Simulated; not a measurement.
YB2Ir3: frozen-core PAW against all-electron methods

```
Y B Ir
1.0
     2.71600   -4.69900    0.00000
     2.71600    4.69900    0.00000
    -0.02055    0.00000    3.09893
Y B Ir
1 2 3
Cartesian
  0.0000 0.0000 0.0000
  2.7160 -1.5789 0.0000
  2.7160 1.5789 0.0000
  1.3477 2.3495 1.5495
  1.3477 -2.3495 1.5495
  2.7057 0.0000 1.5495
```

Atom numbers follow the list: Y1, B2, B3, Ir4, Ir5, Ir6.

Conventional cell: a = 5.432 Å, b = 9.398 Å, c = 3.099 Å, α = 90.00°, β = 90.38°, γ = 90.00°. Around Y (atom 1) lie 2 Y at 3.10 Å and 12 Ir at 3.12 to 3.14 Å and 6 B at 3.12 to 3.14 Å. B (atom 2) is surrounded by 6 Ir at 2.19 to 2.21 Å. Ir (atom 4) has 4 B at 2.19 to 2.21 Å as nearest neighbours. Around Ir (atom 6) lie 4 B at 2.21 Å.

The cell comes from COD entry 1510727, which wasn't checked; take it as a given geometry.

Spin–orbit coupling is left out, though it moves levels of the heavy atoms by tenths of an eV or more.

Levels of theory: DFT, PBE, PAW with the program's default frozen-core files, scalar-relativistic; DFT, PBE, all-electron LAPW, scalar-relativistic.

For PAW: a Γ-centred 6×6×9 k mesh, Fermi–Dirac smearing of 0.05 eV, cutoff 420 eV, no spin polarisation. LAPW targets a basis error of 0.5 meV/atom. The runs share mesh, smearing and spin set-up. Plane-wave (PAW) pressures include the program's estimate of the Pulay term.

Stress and pressure are positive in compression.

Levels count from the Fermi level.

PAW results:

```json
{"quantity": "pressure (GPa)", "PAW": "7.25"}
{"quantity": "stress xx (GPa)", "PAW": "6.93"}
{"quantity": "stress zz (GPa)", "PAW": "7.90"}
{"quantity": "stress xz (GPa)", "PAW": "0.94"}
{"quantity": "force on B2, y (eV/Å)", "PAW": "0.144"}
{"quantity": "highest filled level at Y (eV)", "PAW": "-0.938"}
{"quantity": "lowest empty level at Y (eV)", "PAW": "0.090"}
{"quantity": "highest filled level at Γ (eV)", "PAW": "-0.751"}
{"quantity": "lowest empty level at Γ (eV)", "PAW": "0.348"}
{"quantity": "highest filled level at M (eV)", "PAW": "-0.177"}
{"quantity": "lowest empty level at M (eV)", "PAW": "0.024"}
```

What does full-potential LAPW give for the same quantities?


```tsv
quantity	LAPW
pressure (GPa)	7.19
stress xx (GPa)	6.88
stress zz (GPa)	7.82
stress xz (GPa)	0.94
force on B2, y (eV/Å)	0.144
highest filled level at Y (eV)	-0.941
lowest empty level at Y (eV)	0.089
highest filled level at Γ (eV)	-0.757
lowest empty level at Γ (eV)	0.349
highest filled level at M (eV)	-0.174
lowest empty level at M (eV)	0.023
```

Cost: of two timed runs behind this (inputs of 6 atoms), the shorter needed 1.9 min of wall time and the longer 2.3 min, on 2 threads (processor not recorded). The program was a development build.
